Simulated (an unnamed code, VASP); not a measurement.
**Cross-check of Rb24Pt12F71 (V_F hop (2.7 A)) between VASP and the unnamed code**

Wanted: the spread between two codes on one cell, functional and k mesh. The unnamed-code run is a path of several images between two structures; VASP solves one of them, and the two are compared there.

Main program and level: unnamed code; plane waves, with VASP 6.6.1 beside it; PBEsol.

## 1. Starting point

The cell holds 107 atoms: 24 Rb, 12 Pt and 71 F. Cell: a = 11.896 Å, b = 11.896 Å, c = 14.428 Å, α = 90.0°, β = 90.0°, γ = 120.0°. It derives from Rb2PtF6 (Rb2PtF6 (P-3m1)). Nearest the centre at fractional (0.380, 0.380, 0.666): F53 at 0.35 Å, Pt36 at 1.74 Å, F87 at 2.48 Å, F106 at 2.56 Å, F60 at 2.60 Å, Rb6 at 2.83 Å, Rb3 at 2.94 Å, F81 at 3.25 Å. The cell carries charge +1.

## 2. The unnamed code: path of images, PBEsol

The unnamed code runs on its default PAW (the set named soft_2) files.

A single point takes one fixed geometry, so differences don't come from the geometry; what else differs is listed under the comparison.

Contents of input.yaml:

```yaml
crystal:
  lattice:
    - [11.89591089, -6.0e-08, 0.0]
    - [-5.94795539, 10.30216106, 0.0]
    - [0.0, 0.0, 14.42769342]
  atoms:
    - { symbol: Rb, position: [0.16862795, 0.33388277, 0.23736341] }
    - { symbol: Rb, position: [0.33096961, 0.16158768, 0.0913254] }
    - { symbol: Pt, position: [0.00018474, -0.00073816, -0.00030774] }
    - { symbol: F, position: [0.41682223, 0.07649428, 0.25399751] }
    - { symbol: F, position: [0.41692191, 0.32472571, 0.31571114] }
    - { symbol: F, position: [0.15732256, 0.0776133, 0.25515189] }
    - { symbol: F, position: [0.08071344, 0.42089819, 0.07233354] }
    - { symbol: F, position: [0.07976179, 0.15799741, 0.07299501] }
    - { symbol: F, position: [0.34244416, 0.41986108, 0.0728237] }
    - { symbol: Rb, position: [0.14336596, 0.32724118, 0.56034573] }
    - { symbol: Rb, position: [0.31497505, 0.13641394, 0.43919737] }
    - { symbol: Pt, position: [-0.00106029, -0.00025024, 0.32837988] }
    - { symbol: F, position: [0.42515549, 0.08661363, 0.59785901] }
    - { symbol: F, position: [0.16476845, 0.08682804, 0.59885447] }
    - { symbol: F, position: [0.06850184, 0.41704644, 0.40427482] }
    - { symbol: F, position: [0.07987265, 0.15876741, 0.4014615] }
    - { symbol: F, position: [0.31294966, 0.44717713, 0.40947532] }
    - { symbol: Rb, position: [0.1625345, 0.33022259, 0.9088086] }
    - { symbol: Rb, position: [0.33633115, 0.16709124, 0.76595254] }
    - { symbol: Pt, position: [0.00405889, 0.00430014, 0.67003597] }
    - { symbol: F, position: [0.42196927, 0.0793569, 0.92611332] }
    - { symbol: F, position: [0.42274482, 0.3428875, 0.92309313] }
    - { symbol: F, position: [0.15976181, 0.07998981, 0.92725021] }
    - { symbol: F, position: [0.0849041, 0.4237524, 0.74180305] }
    - { symbol: F, position: [0.07799131, 0.1613427, 0.74502586] }
    - { symbol: F, position: [0.34481029, 0.37589739, 0.66696709] }
    - { symbol: Rb, position: [0.16592507, 0.83251337, 0.23343818] }
    - { symbol: Rb, position: [0.33215581, 0.66759756, 0.09003063] }
    - { symbol: Pt, position: [0.00119147, 0.49979086, -0.00135626] }
    - { symbol: F, position: [0.46168377, 0.55543706, 0.25583367] }
    - { symbol: F, position: [0.42199419, 0.84039043, 0.25866925] }
    - { symbol: F, position: [0.15934489, 0.57825379, 0.25847593] }
    - { symbol: F, position: [0.07993092, 0.91931229, 0.07187883] }
    - { symbol: F, position: [0.08121221, 0.6594989, 0.07072877] }
    - { symbol: F, position: [0.34096861, 0.91902333, 0.071225] }
    - { symbol: Rb, position: [0.1678639, 0.8333983, 0.58249909] }
    - { symbol: Rb, position: [0.32572774, 0.68187364, 0.43334227] }
    - { symbol: Pt, position: [-0.00262726, 0.50113722, 0.32814343] }
    - { symbol: F, position: [0.43645061, 0.60684866, 0.58118807] }
    - { symbol: F, position: [0.41954771, 0.84646676, 0.5941323] }
    - { symbol: F, position: [0.16068606, 0.58250006, 0.59560645] }
    - { symbol: F, position: [0.07870833, 0.92052236, 0.40174138] }
    - { symbol: F, position: [0.07739459, 0.65909825, 0.40262554] }
    - { symbol: F, position: [0.34058694, 0.92241869, 0.40281951] }
    - { symbol: Rb, position: [0.16736075, 0.83301414, 0.90519081] }
    - { symbol: Rb, position: [0.33637879, 0.66711914, 0.75970821] }
    - { symbol: Pt, position: [0.00273044, 0.50147297, 0.66990331] }
    - { symbol: F, position: [0.42189787, 0.57795509, 0.92405412] }
    - { symbol: F, position: [0.42209649, 0.84017202, 0.92588962] }
    - { symbol: F, position: [0.16053095, 0.57850792, 0.92601734] }
    - { symbol: F, position: [0.08324724, 0.92510765, 0.74359513] }
    - { symbol: F, position: [0.0819457, 0.66066255, 0.7423376] }
    - { symbol: F, position: [0.34361143, 0.92331369, 0.74238334] }
    - { symbol: Rb, position: [0.66511259, 0.33177324, 0.23213102] }
    - { symbol: Rb, position: [0.83392407, 0.16620618, 0.09319135] }
    - { symbol: Pt, position: [0.50069803, -0.00093656, -0.00090717] }
    - { symbol: F, position: [0.91961744, 0.07955383, 0.25582918] }
    - { symbol: F, position: [0.91817071, 0.34256002, 0.25483492] }
    - { symbol: F, position: [0.65769094, 0.08060929, 0.25577325] }
    - { symbol: F, position: [0.57850807, 0.42086729, 0.07479167] }
    - { symbol: F, position: [0.57944333, 0.15821518, 0.07189601] }
    - { symbol: F, position: [0.84161808, 0.42094575, 0.07103543] }
    - { symbol: Rb, position: [0.68685216, 0.32143279, 0.55877202] }
    - { symbol: Rb, position: [0.8335557, 0.16623846, 0.41562128] }
    - { symbol: Pt, position: [0.49906938, 0.00182894, 0.32880995] }
    - { symbol: F, position: [0.92402091, 0.08201302, 0.59536839] }
    - { symbol: F, position: [0.92302611, 0.3423747, 0.59669092] }
    - { symbol: F, position: [0.66084392, 0.08218504, 0.59551017] }
    - { symbol: F, position: [0.50294737, 0.42428229, 0.49843519] }
    - { symbol: F, position: [0.57628623, 0.16268616, 0.40008724] }
    - { symbol: F, position: [0.83648216, 0.4232357, 0.39907387] }
[... 3 lines left out ...]
    - { symbol: Pt, position: [0.50227593, 0.00310415, 0.66938442] }
    - { symbol: F, position: [0.92019745, 0.07889273, 0.92743787] }
    - { symbol: F, position: [0.92139435, 0.33995224, 0.92659564] }
    - { symbol: F, position: [0.66044032, 0.07878478, 0.92694132] }
    - { symbol: F, position: [0.58718096, 0.41000244, 0.68185941] }
    - { symbol: F, position: [0.58454972, 0.16022653, 0.74398842] }
    - { symbol: F, position: [0.84449022, 0.4207851, 0.74326392] }
    - { symbol: Rb, position: [0.66536238, 0.83183485, 0.23831415] }
    - { symbol: Rb, position: [0.83867747, 0.66838283, 0.0896922] }
    - { symbol: Pt, position: [0.50066873, 0.49948268, -0.00109061] }
    - { symbol: F, position: [0.92362236, 0.58409926, 0.25286432] }
    - { symbol: F, position: [0.91704163, 0.83981745, 0.25656679] }
    - { symbol: F, position: [0.65792022, 0.53593122, 0.32859433] }
    - { symbol: F, position: [0.57923198, 0.918873, 0.07240174] }
    - { symbol: F, position: [0.57943894, 0.65674551, 0.07369638] }
    - { symbol: F, position: [0.84088061, 0.91866591, 0.07233331] }
    - { symbol: Rb, position: [0.67531077, 0.85707772, 0.56450159] }
    - { symbol: Rb, position: [0.85827181, 0.68504196, 0.43777886] }
    - { symbol: Pt, position: [0.48747567, 0.49522978, 0.37149475] }
    - { symbol: F, position: [0.92154597, 0.57918376, 0.59674896] }
    - { symbol: F, position: [0.93293396, 0.84885846, 0.59421258] }
    - { symbol: F, position: [0.6894042, 0.63710874, 0.58925325] }
    - { symbol: F, position: [0.58180081, 0.92815174, 0.40426395] }
    - { symbol: F, position: [0.56456086, 0.67215099, 0.41622993] }
    - { symbol: F, position: [0.84084735, 0.92249395, 0.40253649] }
    - { symbol: Rb, position: [0.66937734, 0.83608252, 0.90816397] }
    - { symbol: Rb, position: [0.83262769, 0.66580974, 0.76081444] }
    - { symbol: Pt, position: [0.51507682, 0.50834285, 0.62578977] }
    - { symbol: F, position: [0.92169379, 0.57889619, 0.92518599] }
    - { symbol: F, position: [0.92058115, 0.84063894, 0.92615408] }
    - { symbol: F, position: [0.65890615, 0.57817616, 0.9249994] }
    - { symbol: F, position: [0.57931078, 0.91890739, 0.73979796] }
    - { symbol: F, position: [0.53769284, 0.59225974, 0.74198621] }
    - { symbol: F, position: [0.84222636, 0.9197943, 0.73990909] }
total_charge: 1
basis:
  ecutwfc: 420
  xc_grid: 2
hamiltonian:
  xc: pbesol
kpoints:
  mp_grid: { grid: [1, 1, 1], shift: [0.25, 0.25, 0.25] }
scf:
  occupations: { method: fermi_dirac, width: 0.01 }
  max_iter: 100
output:
  forces: true
neb:
  images: 3
  f_tol: 0.04
  climbing: true
  initial_path: idpp
  max_iterations: 45
  order_check: false
  final_atoms:
    - { symbol: Rb, position: [0.16400163, 0.33222045, 0.23826486] }
    - { symbol: Rb, position: [0.33408486, 0.16843992, 0.09740078] }
    - { symbol: Pt, position: [0.00402318, 0.00427876, 0.00071274] }
    - { symbol: F, position: [0.42333547, 0.08094654, 0.25848521] }
    - { symbol: F, position: [0.42324026, 0.34391931, 0.2548968] }
    - { symbol: F, position: [0.16055458, 0.08044119, 0.25765288] }
[... 3 atom lines left out ...]
    - { symbol: Rb, position: [0.16964758, 0.33265363, 0.56364699] }
[... 1 atom line left out ...]
    - { symbol: Pt, position: [0.00142165, 5.202e-05, 0.3304961] }
[... 2 atom lines left out ...]
    - { symbol: F, position: [0.08231557, 0.42199855, 0.4025043] }
[... 1 atom line left out ...]
    - { symbol: F, position: [0.34529463, 0.42183967, 0.40640341] }
[... 3 atom lines left out ...]
    - { symbol: F, position: [0.42544242, 0.0881184, 0.93033119] }
[... 2 atom lines left out ...]
    - { symbol: F, position: [0.08947986, 0.42404623, 0.73077967] }
[... 2 atom lines left out ...]
    - { symbol: Rb, position: [0.16861358, 0.83403296, 0.23653756] }
[... 2 atom lines left out ...]
    - { symbol: F, position: [0.42233563, 0.57907148, 0.25660386] }
[... 2 atom lines left out ...]
    - { symbol: F, position: [0.08278075, 0.92457699, 0.0739204] }
    - { symbol: F, position: [0.08183671, 0.66166722, 0.07374052] }
    - { symbol: F, position: [0.34481151, 0.92597637, 0.07481243] }
    - { symbol: Rb, position: [0.16950038, 0.83328905, 0.56484136] }
[... 1 atom line left out ...]
    - { symbol: Pt, position: [0.00161959, 0.5007809, 0.32998248] }
[... 4 atom lines left out ...]
    - { symbol: F, position: [0.08130565, 0.6604972, 0.40209055] }
    - { symbol: F, position: [0.34228939, 0.92020032, 0.40306593] }
    - { symbol: Rb, position: [0.16855243, 0.8342589, 0.91406209] }
    - { symbol: Rb, position: [0.3296439, 0.68579583, 0.76915543] }
    - { symbol: Pt, position: [0.00670469, 0.50197995, 0.65960042] }
    - { symbol: F, position: [0.44958119, 0.63629436, 0.92026521] }
    - { symbol: F, position: [0.41923105, 0.84993485, 0.92554752] }
    - { symbol: F, position: [0.16105963, 0.58040742, 0.9282737] }
    - { symbol: F, position: [0.08460533, 0.92326961, 0.73436284] }
    - { symbol: F, position: [0.08453972, 0.6599052, 0.73411215] }
    - { symbol: F, position: [0.34470189, 0.92123243, 0.73297448] }
[... 6 atom lines left out ...]
    - { symbol: F, position: [0.53737213, 0.37908391, 0.00052069] }
    - { symbol: F, position: [0.58641103, 0.162227, 0.07656003] }
    - { symbol: F, position: [0.8419959, 0.42452471, 0.07302703] }
[... 3 atom lines left out ...]
    - { symbol: F, position: [0.92586227, 0.08140257, 0.58710077] }
[... 2 atom lines left out ...]
    - { symbol: F, position: [0.58047964, 0.42102088, 0.40469501] }
[... 1 atom line left out ...]
    - { symbol: F, position: [0.84304917, 0.42177341, 0.40353556] }
[... 6 atom lines left out ...]
    - { symbol: F, position: [0.63894826, 0.44911773, 0.74061097] }
    - { symbol: F, position: [0.58166184, 0.15958547, 0.73280899] }
[... 1 atom line left out ...]
    - { symbol: Rb, position: [0.66992013, 0.83713145, 0.23962242] }
[... 5 atom lines left out ...]
    - { symbol: F, position: [0.58049959, 0.92062989, 0.07135339] }
    - { symbol: F, position: [0.55763758, 0.59488238, 0.07374409] }
    - { symbol: F, position: [0.84271854, 0.9201713, 0.07101048] }
[... 8 atom lines left out ...]
    - { symbol: F, position: [0.84255483, 0.91978092, 0.40369219] }
[... 1 atom line left out ...]
    - { symbol: Rb, position: [0.85940658, 0.68324251, 0.76500534] }
[... 3 atom lines left out ...]
    - { symbol: F, position: [0.6741768, 0.60908623, 0.9132432] }
    - { symbol: F, position: [0.58470275, 0.9236061, 0.73421482] }
    - { symbol: F, position: [0.60982409, 0.67251128, 0.74831004] }
    - { symbol: F, position: [0.8488413, 0.92857699, 0.73539753] }
```

Run with:

```sh
$ dft run input.yaml --threads 32 --pin off --max-ram 84787MiB --backend cuda --events-out ev --progress --plain --runs-dir out --max-vram 78GiB
```

Numbers of over 12 decimals in the logs are rounded to 6 here.

Log:

```text
Warning: neb: disabling space-group detection — the band's intermediate images generally break the endpoint symmetry, so the full k-mesh is solved, and no spatial operation symmetrises the density, except that a semilocal band can use its path's symmetry ahead of convergence
Engine: dft, aarch64-unknown-linux-gnu
Pseudopotentials: kind: paw
Pseudopotential: Rb, paw, valence charge 9, recommended cutoff 420 eV (normal), Rb.paw
Pseudopotential: Pt, paw, valence charge 18, recommended cutoff 420 eV (normal), Pt.paw
Pseudopotential: F, paw, valence charge 7, recommended cutoff 420 eV (normal), F.paw
Functional definition: PBEsol
  exchange = pbesol_x
  correlation = pbesol_c
parallel-image band execution: 3 concurrent image workers
NEB image 0
[...]
Crystal: 107 atoms, lattice volume = 1768.166 Å³
Basis set: ecut = 420 eV, 34549 PW (Γ), exchange–correlation on 160×160×200 points (8 copies of the dense FFT grid, shifted against one another)
Bands: 571, of which v1, the nominal top of the filled ones, is band 464 counted from 1 (463 counted from 0)
Symmetry: 1 space group operations
k-points: 1
Non-local potential: Rb, projectors of the file, l = 0: 3, l = 1: 2, l = 2: 2
Non-local potential: Pt, projectors of the file, l = 0: 3, l = 1: 2, l = 2: 2, l = 3: 1
Non-local potential: F, projectors of the file, l = 0: 2, l = 1: 2, l = 2: 1
PAW form: soft (Blöchl's): semilocal exchange-correlation on the pseudo side does not see the compensation charge
PAW frozen core: Rb, regenerated for the run's functional, and the local potential with it (the file was generated under x = pbe(κ = 0.804, μ = 0.219515), c = pbe(β = 0.066725))
PAW frozen core: Pt, regenerated for the run's functional, and the local potential with it (the file was generated under x = pbe(κ = 0.804, μ = 0.219515), c = pbe(β = 0.066725))
PAW frozen core: F, regenerated for the run's functional, and the local potential with it (the file was generated under x = pbe(κ = 0.804, μ = 0.219515), c = pbe(β = 0.066725))
PAW one-centre angular grid: Rb, 110 points (default); XC on 64 Gauss nodes
PAW one-centre angular grid: Pt, 590 points (default); XC on 64 Gauss nodes
PAW one-centre angular grid: F, 110 points (default); XC on 64 Gauss nodes
Initial density: superposition of atomic densities (neutral atoms scaled as one to the charged cell's electrons: chi_scale 0, normalization atom), corrected by the library's trained network
Initial wavefunctions: pseudopotential atomic-orbital guess
[...]
Functional: x = pbesol(κ = 0.804, μ = 0.123457), c = pbesol(β = 0.046)
SCF iter   1: F=—  HF=-282682.766027 eV  |F-HF|=—  |Δ(HF+E_count)|=         —  Δρ=1.15e-2  dr2=1.68e0  ethr=1.77e-3  ⟨swp⟩=6.0  Hψ=2211  notcnv=0  defer=47
preconditioner: auto → Resta (q_TF=auto, 2.450 Å⁻¹)  ε∞=3.6  [insulator: Δε(μ)=2.009 eV  Ē_g=15.895 eV  σ=0.010 eV  W_gap=1.00  n_scr=442 (ndim 8)  ℏωp=25.5 eV  f_vac=0.115  D(μ)=0.00/eV (n_scr^D=0)  ε∞_Penn≈3.6]
SCF iter   2: F=—  HF=-282682.414194 eV  |F-HF|=—  |Δ(HF+E_count)|=   3.52e-1  Δρ=3.71e-3  dr2=1.88e-1  ethr=1.81e-4  ⟨swp⟩=2.0  Hψ=1040  notcnv=0  defer=103
[...]
SCF iter  10: F=-282682.376739 eV  HF=-282682.376739 eV  |F-HF|=2.63e-8  |Δ(HF+E_count)|=   1.35e-7  Δρ=2.12e-6  dr2=5.39e-8  ethr=1.08e-11  ⟨swp⟩=4.0  Hψ=1454  notcnv=0
SCF 1 converged in 10 iterations: F = -282682.376739 eV  dr2 = 5.39e-8
  greatest PAW one-centre occupation: 1.000 electrons in one spin orbital (limit 2), on the Pt atom at site 46 (counted from 0), in its partial waves of l = 0
[...]
NSCF: frozen V_eff on 1 k-points
NEB image 4
[...]
preconditioner: auto → Resta (q_TF=auto, 2.450 Å⁻¹)  ε∞=3.6  [insulator: Δε(μ)=2.008 eV  Ē_g=15.895 eV  σ=0.010 eV  W_gap=1.00  n_scr=442 (ndim 8)  ℏωp=25.5 eV  f_vac=0.115  D(μ)=0.00/eV (n_scr^D=0)  ε∞_Penn≈3.6]
[...]
SCF 2 converged in 10 iterations: F = -282682.376665 eV  dr2 = 5.47e-8
  greatest PAW one-centre occupation: 1.000 electrons in one spin orbital (limit 2), on the Pt atom at site 73 (counted from 0), in its partial waves of l = 0
[...]
NSCF: frozen V_eff on 1 k-points
[...]
SCF 3 converged in 10 iterations: F = -282681.318892 eV  dr2 = 9.90e-8
[...]
SCF 5 converged in 10 iterations: F = -282681.400998 eV  dr2 = 9.12e-8
[...]
SCF 7 converged in 24 iterations: F = -282681.134291 eV  dr2 = 6.08e-8
[...]
SCF 9 converged in 11 iterations: F = -282681.832073 eV  dr2 = 2.77e-8
[...]
SCF 11 converged in 11 iterations: F = -282681.743440 eV  dr2 = 3.25e-8
[...]
SCF 13 converged in 18 iterations: F = -282681.383765 eV  dr2 = 7.29e-8
[...]
SCF 15 converged in 9 iterations: F = -282681.954679 eV  dr2 = 2.50e-8
[...]
SCF 17 converged in 9 iterations: F = -282681.719166 eV  dr2 = 1.92e-8
[...]
SCF 19 converged in 10 iterations: F = -282681.426763 eV  dr2 = 4.52e-8
[...]
SCF 21 converged in 8 iterations: F = -282681.999649 eV  dr2 = 7.63e-8
[...]
SCF 23 converged in 9 iterations: F = -282681.661135 eV  dr2 = 2.98e-8
[...]
SCF 25 converged in 8 iterations: F = -282681.437175 eV  dr2 = 7.43e-8
[...]
SCF 27 converged in 8 iterations: F = -282682.000336 eV  dr2 = 1.23e-8
[...]
SCF 29 converged in 8 iterations: F = -282681.648455 eV  dr2 = 3.46e-8
[...]
SCF 31 converged in 9 iterations: F = -282681.447307 eV  dr2 = 8.98e-8
[...]
SCF 33 converged in 9 iterations: F = -282681.961890 eV  dr2 = 9.00e-9
[...]
SCF 35 converged in 8 iterations: F = -282681.635151 eV  dr2 = 9.54e-8
[...]
- { symbol: F, position: [0.159866, 0.578508, 0.927211] }
    - { symbol: F, position: [0.083453, 0.923793, 0.737747] }
    - { symbol: F, position: [0.086069, 0.662312, 0.739442] }
    - { symbol: F, position: [0.344540, 0.923151, 0.738210] }
    - { symbol: Rb, position: [0.666001, 0.333106, 0.234053] }
    - { symbol: Rb, position: [0.832741, 0.165399, 0.094271] }
    - { symbol: Pt, position: [0.500989, -0.000891527, -0.000578596] }
    - { symbol: F, position: [0.919555, 0.078665, 0.256073] }
    - { symbol: F, position: [0.919496, 0.341866, 0.256288] }
    - { symbol: F, position: [0.657819, 0.078886, 0.256322] }
    - { symbol: F, position: [0.576893, 0.419796, 0.065975] }
    - { symbol: F, position: [0.580115, 0.158131, 0.072225] }
    - { symbol: F, position: [0.840608, 0.420143, 0.071842] }
    - { symbol: Rb, position: [0.681670, 0.329436, 0.565201] }
    - { symbol: Rb, position: [0.832021, 0.166144, 0.417320] }
    - { symbol: Pt, position: [0.499440, 0.000179453, 0.329831] }
    - { symbol: F, position: [0.924474, 0.083203, 0.591909] }
    - { symbol: F, position: [0.923766, 0.344174, 0.593417] }
    - { symbol: F, position: [0.662322, 0.085099, 0.591805] }
    - { symbol: F, position: [0.569994, 0.424720, 0.430060] }
    - { symbol: F, position: [0.578775, 0.160350, 0.401773] }
    - { symbol: F, position: [0.839090, 0.421574, 0.401930] }
    - { symbol: Rb, position: [0.670487, 0.332332, 0.903969] }
    - { symbol: Rb, position: [0.836708, 0.168258, 0.762131] }
    - { symbol: Pt, position: [0.503368, 0.0045892, 0.665036] }
    - { symbol: F, position: [0.921062, 0.078278, 0.926498] }
    - { symbol: F, position: [0.921129, 0.340436, 0.926477] }
    - { symbol: F, position: [0.659823, 0.078796, 0.926194] }
    - { symbol: F, position: [0.598082, 0.424867, 0.714282] }
    - { symbol: F, position: [0.583640, 0.161865, 0.739784] }
    - { symbol: F, position: [0.848949, 0.422403, 0.741801] }
    - { symbol: Rb, position: [0.664863, 0.829827, 0.236787] }
    - { symbol: Rb, position: [0.832077, 0.665004, 0.093405] }
    - { symbol: Pt, position: [0.498988, 0.498365, -0.00968755] }
    - { symbol: F, position: [0.920380, 0.580854, 0.256451] }
    - { symbol: F, position: [0.918942, 0.839910, 0.257420] }
[...]
- { symbol: Rb, position: [0.673753, 0.852563, 0.564910] }
    - { symbol: Rb, position: [0.838599, 0.671643, 0.426668] }
    - { symbol: Pt, position: [0.498424, 0.498839, 0.343573] }
[...]
- { symbol: F, position: [0.574743, 0.659969, 0.413741] }
    - { symbol: F, position: [0.840152, 0.921078, 0.402604] }
    - { symbol: Rb, position: [0.670204, 0.837126, 0.906172] }
    - { symbol: Rb, position: [0.847328, 0.673581, 0.765103] }
    - { symbol: Pt, position: [0.514068, 0.509527, 0.654633] }
    - { symbol: F, position: [0.921694, 0.579521, 0.926582] }
    - { symbol: F, position: [0.921283, 0.839944, 0.926690] }
    - { symbol: F, position: [0.657420, 0.577802, 0.916881] }
    - { symbol: F, position: [0.581723, 0.922596, 0.736564] }
    - { symbol: F, position: [0.582042, 0.657550, 0.734911] }
    - { symbol: F, position: [0.846020, 0.924428, 0.738010] }
```

It took 26 s on 1 × NVIDIA GB200 (shared by up to 2 runs) with 32 threads of Arm Neoverse V2, shared host; peak memory 2.9 GiB.

(Part 1 of 2 ends here.)

[Lines on the potential files, build, host, timing and source positions are cut from VASP's logs without a mark.]

[Logs are printed without paths, hosts, clocks, repeated set-up lines and the standing remarks that a program may print on its own settings, such as how far it seeks lower states.]

[Hosts, paths, dates, database ids (printed as entryN), source tags and the programs' standing remarks are cut or masked in the printed files.]

[VASP runs that did not converge can be left out without a line of their own.]
